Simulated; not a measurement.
ScF3: levels along high-symmetry lines

```
Sc F
1.0
     2.85684    1.64940    2.33115
    -2.85684    1.64940    2.33115
     0.00000   -3.29879    2.33115
Sc F
1 3
Direct
  0.00000 0.00000 0.00000
  0.50000 0.00193 0.99807
  0.00193 0.99807 0.50000
  0.99807 0.50000 0.00193
```

Atoms are numbered in the order listed.

Structure from Materials Project entry mp-10694 (possibly hypothetical), not relaxed further.

All numbers below come from DFT, r2SCAN, all-electron LAPW, scalar-relativistic.

Sampling and basis: a Γ-centred 8×8×8 k mesh, Fermi–Dirac smearing of 0.01 eV, basis error target 1 meV/atom, no spin polarisation.

Points in fractions of the reciprocal vectors of this cell: Γ (0, 0, 0), L (0.5, 0, 0), T (0.5, -0.5, 0.5), P0 (0.5, -0.5, 0.5), P2 (0.5, 0.5, 0.5), F (0.5, -0.5, 0). The path joins them by straight lines in the order Γ–L–T–P0–P2–Γ–F; legs that retrace an earlier one aren't tabulated. Energies are in eV from the top of the valence band.

(1) Is there a gap, and where are the band edges?

(2) List the levels between -14 and 6.5 eV at the symmetry points.

## Answers

(1) 6.95 eV, indirect from T (0.5, -0.5, 0.5) to Γ.

(2) 
Γ: -1.70 (×3), -0.57 (×3), -0.52 (×3)
L: -2.96, -1.50 (×2), -1.18, -1.08 (×2), -0.68, -0.53 (×2)
T: -3.01, -2.90 (×2), -2.14 (×3), 0.00 (×3)
P0: -3.01, -2.90 (×2), -2.14 (×3), 0.00 (×3)
P2: -3.01, -2.90 (×2), -2.14 (×3), 0.00 (×3)
F: -2.99, -2.91, -2.19, -1.29, -1.06 (×2), -0.90 (×2), 0.00

Timing: the run behind this (4 atoms in its input) took 27 s (wall time) on one thread (processor not recorded). The program was a development build.
